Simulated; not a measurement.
# CdO2 (P-3m1): relaxation of cell and atoms with RPBE

Aim: the relaxation of cell and atoms of CdO2 with RPBE.

Everything below comes from runs of the program. Logs are shortened: lines on timing, memory, paths and dates and some standing lists are left out, and cuts for length are marked.

## (1) The crystal as given

The structure is trigonal, space group P-3m1 (No. 164). The conventional cell has a = 3.476 Å, b = 3.476 Å, c = 4.148 Å, α = 90.00°, β = 90.00°, γ = 120.00°. Cd (site symmetry -3m) has 6 O at 2.25 Å as nearest neighbours. O (site symmetry 3m) is surrounded by 3 Cd at 2.25 Å.

The cell comes from a database or a generator and needn't be the stable form of this composition.

## (2) Relaxation of cell and atoms, RPBE

Contents of input.yaml:

```yaml
crystal:
  lattice:
    - [3.4762295762, 0.0, 0.0]
    - [-1.7381147881, 3.0105031223, 0.0]
    - [0.0, 0.0, 4.148076]
  atoms:
    - { symbol: Cd, position: [0.0, 0.0, 0.0] }
    - { symbol: O, position: [0.3333333333, 0.6666666667, 0.244219] }
    - { symbol: O, position: [0.6666666667, 0.3333333333, 0.755781] }
hamiltonian:
  xc: rpbe
  pseudopotentials: { kind: paw }
kpoints:
  mp_grid: { grid: [9, 9, 7] }
scf:
  occupations: { method: fermi_dirac, width: 0.05 }
output:
  forces: true
  stress: true
  eigenvalues: true
  write_density: true
  write_potential: true
  elf: true
  volumetric_format: npy
relax:
  f_tol: 0.01
  max_steps: 40
  cell: { stress_tol: 0.05 }
```

Potentials or basis: built-in PAW.

On the command line:

```sh
> dft run input.yaml --threads 2 --pin off --max-ram 5632MiB --backend cpu --events-out ev --progress --plain --runs-dir out
```

The log of the run:

```text
Warning: RAYON_NUM_THREADS=2 ignored (pool sized by the plan → 2); use --threads N
Engine: dft, aarch64-unknown-linux-gnu
Pseudopotentials: kind: paw
Pseudopotential: Cd, paw, valence charge 20, recommended cutoff 420 eV (normal), Cd.paw
Pseudopotential: O, paw, valence charge 6, recommended cutoff 420 eV (normal), O.paw
Functional definition: RPBE
  parameter kappa = 0.804
  parameter beta = 0.06672455060314922
  exchange = rpbe_x(kappa = kappa, mu = beta*pi^2/3)
  correlation = pbe_c(beta = beta)
Crystal: 3 atoms, lattice volume = 43.410 Å³
Basis set: ecut = 420 eV, 823 PW (Γ), exchange–correlation on 48×48×60 points (8 copies of the dense FFT grid, shifted against one another)
Bands: 20, of which v1, the nominal top of the filled ones, is band 16 counted from 1 (15 counted from 0)
Symmetry: 12 space group operations
Space group: P-3m1 (ITA 164), of the structure as read, at distance tolerance 3.5e-5 Å
k-points: 69 of 567
Non-local potential: Cd, projectors of the file, l = 0: 3, l = 1: 2, l = 2: 2, l = 3: 1
Non-local potential: O, projectors of the file, l = 0: 2, l = 1: 2, l = 2: 1
PAW form: soft (Blöchl's): semilocal exchange-correlation on the pseudo side does not see the compensation charge
PAW frozen core: Cd, regenerated for the run's functional, and the local potential with it (the file was generated under x = pbe(κ = 0.804, μ = 0.2195149727645171), c = pbe(β = 0.06672455060314922))
PAW frozen core: O, regenerated for the run's functional, and the local potential with it (the file was generated under x = pbe(κ = 0.804, μ = 0.2195149727645171), c = pbe(β = 0.06672455060314922))
PAW one-centre angular grid: Cd, 590 points (default); XC on 64 Gauss nodes
PAW one-centre angular grid: O, 110 points (default); XC on 64 Gauss nodes
Initial density: superposition of atomic densities (neutral atoms: chi_scale 0, normalization atom), corrected by the library's trained network
Initial wavefunctions: pseudopotential atomic-orbital guess
Functional: x = rpbe, c = pbe(β = 0.06672455060314922)
SCF iter   1: F=—  HF=-9395.951079 eV  |F-HF|=—  |Δ(HF+E_count)|=         —  Δρ=8.43e-3  dr2=2.08e-2  ethr=1.77e-3  ⟨swp⟩=5.9  Hψ=5955  notcnv=0
preconditioner: auto → LDOS  [metal: Δε(μ)=0.007 eV  Ē_g=13.127 eV  σ=0.050 eV  W_gap=0.03  n_scr=20 (ndim 8)  ℏωp=27.6 eV  f_vac=0.105  D(μ)=4.95/eV (n_scr^D=70)  β→1.0]
SCF iter   2: F=—  HF=-9395.949236 eV  |F-HF|=—  |Δ(HF+E_count)|=   1.84e-3  Δρ=5.20e-3  dr2=4.08e-3  ethr=6.51e-5  ⟨swp⟩=2.3  Hψ=2972  notcnv=0
SCF iter   3: F=—  HF=-9395.948783 eV  |F-HF|=—  |Δ(HF+E_count)|=   4.53e-4  Δρ=1.65e-3  dr2=1.00e-3  ethr=1.27e-5  ⟨swp⟩=2.7  Hψ=2692  notcnv=0
SCF iter   4: F=—  HF=-9395.948698 eV  |F-HF|=—  |Δ(HF+E_count)|=   8.47e-5  Δρ=6.96e-4  dr2=2.56e-4  ethr=3.13e-6  ⟨swp⟩=1.0  Hψ=1382  notcnv=0
SCF iter   5: F=—  HF=-9395.948657 eV  |F-HF|=—  |Δ(HF+E_count)|=   4.08e-5  Δρ=4.02e-4  dr2=6.58e-5  ethr=8.00e-7  ⟨swp⟩=2.1  Hψ=1680  notcnv=0
SCF iter   6: F=—  HF=-9395.948705 eV  |F-HF|=—  |Δ(HF+E_count)|=   4.76e-5  Δρ=1.39e-4  dr2=6.91e-6  ethr=2.05e-7  ⟨swp⟩=2.0  Hψ=1725  notcnv=0
SCF iter   7: F=—  HF=-9395.948704 eV  |F-HF|=—  |Δ(HF+E_count)|=   7.53e-7  Δρ=2.73e-5  dr2=2.01e-7  ethr=2.16e-8  ⟨swp⟩=2.0  Hψ=1752  notcnv=0
SCF iter   8: F=-9395.948704 eV  HF=-9395.948704 eV  |F-HF|=9.07e-9  |Δ(HF+E_count)|=   1.24e-7  Δρ=5.35e-6  dr2=1.49e-8  ethr=3.13e-10  ⟨swp⟩=8.1  Hψ=8829  notcnv=0
SCF 1 converged in 8 iterations: F = -9395.948704 eV  dr2 = 1.49e-8
relax step   1: F+E_penalty+E_count = -9395.94870412 eV  Δ(F+E_penalty+E_count) = +0.000e0 eV  max|allowed force component| = 2.016e-2 eV/Å  Δτ_max = 0.0000 Å  P = -1.502 GPa  Ω = 43.410 Å³  (8 SCF iters, dr2 threshold 1.00e-7 eV, accepted)
Crystal: 3 atoms, lattice volume = 41.307 Å³
Basis set: ecut = 420 eV, 805 PW (Γ), exchange–correlation on 48×48×60 points (8 copies of the dense FFT grid, shifted against one another)
Initial density: handed on by an earlier stage of this run
Initial wavefunctions: those handed on with the density
iter 1 solved again at ethr=8.01e-5 eV; its pass at ethr=3.10e-3 eV (dr2=2.56e-2 eV) is discarded
SCF iter   1: F=—  HF=-9395.979736 eV  |F-HF|=—  |Δ(HF+E_count)|=         —  Δρ=8.90e-3  dr2=2.53e-2  ethr=8.01e-5  ⟨swp⟩=1.0  Hψ=7662  notcnv=0
preconditioner: auto → LDOS  [metal: Δε(μ)=0.010 eV  Ē_g=13.264 eV  σ=0.050 eV  W_gap=0.05  n_scr=8 (ndim 8)  ℏωp=28.3 eV  f_vac=0.070  D(μ)=3.78/eV (n_scr^D=52)  β→1.0]
SCF iter   2: F=—  HF=-9395.975291 eV  |F-HF|=—  |Δ(HF+E_count)|=   4.44e-3  Δρ=4.83e-3  dr2=5.60e-3  ethr=7.91e-5  ⟨swp⟩=2.0  Hψ=2000  notcnv=0
SCF iter   3: F=—  HF=-9395.974265 eV  |F-HF|=—  |Δ(HF+E_count)|=   1.03e-3  Δρ=2.10e-3  dr2=2.29e-3  ethr=1.75e-5  ⟨swp⟩=3.0  Hψ=2287  notcnv=0
[... 75 lines left out ...]
iter 1 solved again at ethr=5.85e-8 eV; its pass at ethr=3.10e-3 eV (dr2=1.87e-5 eV) is discarded
SCF iter   1: F=—  HF=-9395.975889 eV  |F-HF|=—  |Δ(HF+E_count)|=         —  Δρ=6.41e-5  dr2=3.18e-7  ethr=5.85e-8  ⟨swp⟩=3.0  Hψ=9363  notcnv=0
preconditioner: auto → LDOS  [metal: Δε(μ)=0.015 eV  Ē_g=13.250 eV  σ=0.050 eV  W_gap=0.08  n_scr=8 (ndim 8)  ℏωp=28.7 eV  f_vac=0.048  D(μ)=3.31/eV (n_scr^D=40)  β→1.0]
SCF iter   2: F=—  HF=-9395.975893 eV  |F-HF|=—  |Δ(HF+E_count)|=   4.19e-6  Δρ=1.95e-5  dr2=6.42e-8  ethr=9.94e-10  ⟨swp⟩=2.0  Hψ=2229  notcnv=0
SCF iter   3: F=—  HF=-9395.975893 eV  |F-HF|=—  |Δ(HF+E_count)|=   1.11e-8  Δρ=3.51e-6  dr2=1.99e-9  ethr=2.00e-10  ⟨swp⟩=2.0  Hψ=2216  notcnv=0
SCF iter   4: F=—  HF=-9395.975893 eV  |F-HF|=—  |Δ(HF+E_count)|=  1.80e-10  Δρ=9.70e-7  dr2=2.29e-10  ethr=6.23e-12  ⟨swp⟩=2.0  Hψ=2472  notcnv=0
SCF iter   5: F=—  HF=-9395.975893 eV  |F-HF|=—  |Δ(HF+E_count)|=  1.82e-12  Δρ=3.77e-7  dr2=4.06e-11  ethr=1.00e-12  ⟨swp⟩=5.0  Hψ=5864  notcnv=0
SCF iter   6: F=-9395.975893 eV  HF=-9395.975893 eV  |F-HF|=7.28e-12  |Δ(HF+E_count)|=    0.00e0  Δρ=1.34e-7  dr2=6.07e-12  ethr=1.00e-12  ⟨swp⟩=5.0  Hψ=5190  notcnv=0
SCF 9 converged in 6 iterations: F = -9395.975893 eV  dr2 = 6.07e-12
relax step   9: F+E_penalty+E_count = -9395.97589304 eV  Δ(F+E_penalty+E_count) = +9.352e-4 eV  max|allowed force component| = 1.287e-4 eV/Å  Δτ_max = 0.0000 Å  P = -0.030 GPa  Ω = 40.146 Å³  stress off target by 5.43e-2 GPa  SCF on the basis re-selected at this cell (its energy is not comparable with the rows above)  (6 SCF iters)
basis re-selected at this cell: Δ(F+E_penalty+E_count) = +9.352e-4 eV, ΔP = -0.027 GPa vs the last step (what re-selecting the basis moved, of the pressure what is left beyond the Pulay correction that the steps carried, after the strain that the cell walked since its last selection, with what the two solves' SCF thresholds leave and, on support functions, any second-order correction that the steps lacked; it is no measure of the basis error at this ecutwfc). This SCF's stress stands 5.43e-2 GPa from its target on what of the cell is left free (relax.cell.stress_tol is 5.00e-2 GPa) and its largest allowed force component is 1.29e-4 eV/Å (relax.f_tol is 1.00e-2 eV/Å): not within both, so this SCF does not close the relaxation
Crystal: 3 atoms, lattice volume = 40.112 Å³
iter 1 solved again at ethr=2.04e-8 eV; its pass at ethr=3.10e-3 eV (dr2=6.52e-6 eV) is discarded
SCF iter   1: F=—  HF=-9395.976018 eV  |F-HF|=—  |Δ(HF+E_count)|=         —  Δρ=1.22e-4  dr2=5.23e-6  ethr=2.04e-8  ⟨swp⟩=2.0  Hψ=7129  notcnv=0
preconditioner: auto → LDOS  [metal: Δε(μ)=0.015 eV  Ē_g=13.252 eV  σ=0.050 eV  W_gap=0.08  n_scr=8 (ndim 8)  ℏωp=28.7 eV  f_vac=0.048  D(μ)=3.30/eV (n_scr^D=28)  β→1.0]
SCF iter   2: F=—  HF=-9395.976015 eV  |F-HF|=—  |Δ(HF+E_count)|=   3.28e-6  Δρ=5.80e-5  dr2=9.58e-7  ethr=1.63e-8  ⟨swp⟩=2.0  Hψ=1728  notcnv=0
SCF iter   3: F=—  HF=-9395.976015 eV  |F-HF|=—  |Δ(HF+E_count)|=   1.95e-7  Δρ=2.84e-5  dr2=3.45e-7  ethr=2.99e-9  ⟨swp⟩=2.0  Hψ=2170  notcnv=0
SCF iter   4: F=—  HF=-9395.976015 eV  |F-HF|=—  |Δ(HF+E_count)|=   8.26e-8  Δρ=7.35e-6  dr2=1.84e-8  ethr=1.08e-9  ⟨swp⟩=2.0  Hψ=1660  notcnv=0
SCF iter   5: F=-9395.976015 eV  HF=-9395.976015 eV  |F-HF|=2.73e-10  |Δ(HF+E_count)|=   2.22e-9  Δρ=1.52e-6  dr2=6.84e-10  ethr=2.30e-11  ⟨swp⟩=6.1  Hψ=6995  notcnv=0
SCF 10 converged in 5 iterations: F = -9395.976015 eV  dr2 = 6.84e-10
relax step  10: F+E_penalty+E_count = -9395.97601457 eV  Δ(F+E_penalty+E_count) = -1.215e-4 eV  max|allowed force component| = 2.344e-5 eV/Å  Δτ_max = 0.0007 Å  P = -0.002 GPa  Ω = 40.112 Å³  energy of the carried Pulay correction = +1.154e-4 eV  (5 SCF iters, dr2 threshold 7.36e-9 eV, accepted)
iter 1 solved again at ethr=6.53e-8 eV; its pass at ethr=3.10e-3 eV (dr2=2.09e-5 eV) is discarded
SCF iter   1: F=—  HF=-9395.975909 eV  |F-HF|=—  |Δ(HF+E_count)|=         —  Δρ=7.54e-6  dr2=4.44e-9  ethr=6.53e-8  ⟨swp⟩=3.0  Hψ=9339  notcnv=0
eigensolver tolerance schedule: the retry pair's looser diagonalisation over-reported the residual by 4711.73 of it (diagonalisation noise at 0.11 of the residual, at the tolerance the schedule requests for it); recorded, not acted on — ethr = c·dr2/N_el stays at c = 1.0e-1
SCF iter   2: F=—  HF=-9395.975914 eV  |F-HF|=—  |Δ(HF+E_count)|=   5.04e-6  Δρ=2.70e-6  dr2=1.08e-9  ethr=1.39e-11  ⟨swp⟩=2.4  Hψ=2618  notcnv=0
SCF iter   3: F=—  HF=-9395.975914 eV  |F-HF|=—  |Δ(HF+E_count)|=  3.09e-11  Δρ=4.91e-7  dr2=3.47e-11  ethr=3.36e-12  ⟨swp⟩=2.0  Hψ=2216  notcnv=0
SCF iter   4: F=-9395.975914 eV  HF=-9395.975914 eV  |F-HF|=1.82e-12  |Δ(HF+E_count)|=  3.64e-11  Δρ=1.68e-7  dr2=6.52e-12  ethr=1.00e-12  ⟨swp⟩=5.5  Hψ=6176  notcnv=0
SCF 11 converged in 4 iterations: F = -9395.975914 eV  dr2 = 6.52e-12
relax step  11: F+E_penalty+E_count = -9395.97591399 eV  Δ(F+E_penalty+E_count) = +1.006e-4 eV  max|allowed force component| = 4.139e-5 eV/Å  Δτ_max = 0.0000 Å  P = -0.004 GPa  Ω = 40.112 Å³  stress off target by 8.34e-3 GPa  SCF on the basis re-selected at this cell (its energy is not comparable with the rows above)  (4 SCF iters)
basis re-selected at this cell: Δ(F+E_penalty+E_count) = +1.006e-4 eV, ΔP = -0.002 GPa vs the last step (what re-selecting the basis moved, of the pressure what is left beyond the Pulay correction that the steps carried, after the strain that the cell walked since its last selection, with what the two solves' SCF thresholds leave and, on support functions, any second-order correction that the steps lacked; it is no measure of the basis error at this ecutwfc). This SCF's stress stands 8.34e-3 GPa from its target on what of the cell is left free (relax.cell.stress_tol is 5.00e-2 GPa) and its largest allowed force component is 4.14e-5 eV/Å (relax.f_tol is 1.00e-2 eV/Å): within both
SCF converged after 4 iterations
Free energy (F): -9395.975914 eV
Harris-Foulkes:  -9395.975914 eV  (|F-HF|=1.82e-12)
Internal energy: -9395.947028 eV  (E = F + TS)
E sigma→0 (E₀):  -9395.961471 eV
Entropy (-TS):   -0.028886 eV (-9.629 meV/atom)
Fermi energy:    7.738672 eV
--- Per-component energies (eV) ---
  E_band       = -473.063940
  E_kinetic    = 844.791778
  E_local      = -3946.435604  (includes V_loc(G=0)·N_el)
  E_nonlocal   = 128.808131
  E_hartree    = 1755.848570
  E_xc         = -321.872331
  E_vxc        = -405.440039  (∫ρ·V_xc dr)
  E_paw        = -4407.678527  (= ΣΔE_a)
  E_vpaw       = -606.489811  (= ΣTr[D̂ρ^β])
  E_aug_tail   = 0.004551  (compensation charges beyond the density's cutoff)
  E_ewald      = -3449.259614
  E_core_change = -0.153982  (= ΣΔE_core)
  E_smearing   = -0.028886  (= −TS)
  E_closure    = 0.000000  (closes the sum)
  Σ components = -9395.975914   (vs F -9395.975914, Δ=0.00e0)
--- Forces (eV/Å), atoms counted from 1 ---
  atom   1  Cd     0.00000000     0.00000000     0.00000000
  atom   2  O      0.00000000     0.00000000     0.00004139
  atom   3  O     -0.00000000     0.00000000    -0.00004139
  max |Σ_I F_I| component: 1.16e-18 eV/Å
--- Stress (GPa, compression-positive) ---
       -0.001116       0.000000      -0.000000
        0.000000      -0.001116      -0.000000
       -0.000000      -0.000000      -0.008338
  P = ⅓ Tr σ = -0.0035 GPa (-0.035 kbar)
--- Band table (eV; the first three rows and the last of 69) ---
  k-point 0: bands = ["-92.8342", "-53.9087", "-53.8916", "-53.8916", "-9.7625", "-8.1016", "0.4498", "0.4498", "0.7118", "1.4076", "1.4076", "5.4634", "6.8138", "6.8138", "7.4777", "7.4777", "7.8207", "11.1366", "16.7945", "21.5632"]
  k-point 1: bands = ["-92.8342", "-53.9088", "-53.8916", "-53.8916", "-9.6890", "-8.1907", "0.4563", "0.4563", "0.7825", "1.3996", "1.3996", "5.4672", "6.6997", "6.6997", "7.4630", "7.6072", "7.6072", "11.5740", "16.6466", "21.5883"]
  k-point 2: bands = ["-92.8341", "-53.9091", "-53.8916", "-53.8916", "-9.4810", "-8.4333", "0.4706", "0.4706", "0.9496", "1.3824", "1.3824", "5.5146", "6.5186", "6.5186", "6.7651", "7.8235", "7.8235", "12.5289", "16.0846", "21.6719"]
  k-point 68: bands = ["-92.8338", "-53.9084", "-53.8969", "-53.8969", "-8.7753", "-8.7753", "0.9947", "0.9947", "1.4654", "1.4654", "1.4780", "4.5065", "4.9806", "4.9806", "5.4563", "8.1567", "8.1567", "15.8920", "17.3250", "19.4792"]
--- Relaxed structure (8 steps of the walk, 8 accepted, 3 SCFs on fresh bases) ---
  F+E_penalty+E_count = -9395.97591399 eV   max|allowed force component| = 4.139e-5 eV/Å   (the final SCF, on the basis selected at the relaxed cell)
  cell:  # Å, volume = 40.1125 Å³
    - [3.4599659005846797, 2.371889313253517e-34, -1.851030411494999e-17]
    - [-1.7299829502923398, 2.996418366134236, 9.255152057474985e-18]
    - [-2.2087766808781417e-17, -1.0863621375776179e-32, 3.869059560144757]
  atoms:
    - { symbol: Cd, position: [-3.156715957103251e-34, -6.519541009462099e-35, -5.663118773744566e-19] }
    - { symbol: O, position: [0.3333333333333333, 0.6666666666666666, 0.2658488392584865] }
    - { symbol: O, position: [0.6666666666666666, 0.3333333333333333, 0.7341511607415134] }
```

It took 24 s on 2 threads of Arm Neoverse V1, shared host; peak memory 0.37 GiB.

What came out:

| Property | Result |
| --- | --- |
| Free energy | -9395.9759 eV |
| Relaxed volume | 13.37 Å³/atom |
| Relaxed cell | a = 3.460 Å, b = 3.460 Å, c = 3.869 Å, α = 90.00°, β = 90.00°, γ = 120.00° |
| Space group after relaxing (to 0.05 Å) | P-3m1 (No. 164) |
| Energy gained by relaxing | 9.1 meV/atom |
| Ionic steps | 11 |
| Pressure after relaxing | 0.0 GPa |
| Band gap on the k mesh | none (metal or under the smearing width) |

The path:
```csv
step,energy change (eV),largest force (eV/Å),volume (Å³)
1,0.0000,0.0202,43.41
2,-0.0251,0.0503,41.31
3,-0.0325,0.0108,39.46
4,-0.0322,0.0175,40.53
5,-0.0322,0.0178,40.54
6,-0.0327,0.0001,40.43
7,-0.0268,0.0005,40.43
8,-0.0281,0.0000,40.15
9,-0.0272,0.0001,40.15
10,-0.0273,0.0000,40.11
11,-0.0272,0.0000,40.11
```

Final structure:
```yaml
crystal:
  lattice:
    - [3.45997, 0.00000, 0.00000]
    - [-1.72998, 2.99642, 0.00000]
    - [0.00000, 0.00000, 3.86906]
  atoms:
    - { symbol: Cd, position: [0.00000, 0.00000, 0.00000] }
    - { symbol: O, position: [0.33333, 0.66667, 0.26585] }
    - { symbol: O, position: [0.66667, 0.33333, 0.73415] }
```

Levels at points of the mesh, in eV from the Fermi level:
```csv
k point,band 13,band 14,band 15,band 16,band 17,band 18,band 19,band 20
"(0.00, 0.00, 0.00)",-0.92,-0.92,-0.26,-0.26,0.08,3.40,9.06,13.82
```

Caveat: the plane-wave basis is chosen anew once the cell has moved, so the energies of steps on either side of that aren't comparable; the pressure holds a Pulay correction of +0.5 GPa for the finite cutoff; the PAW data sets come from PBE, with cores solved anew for the run's functional, which leaves a small shift of forces and pressure.
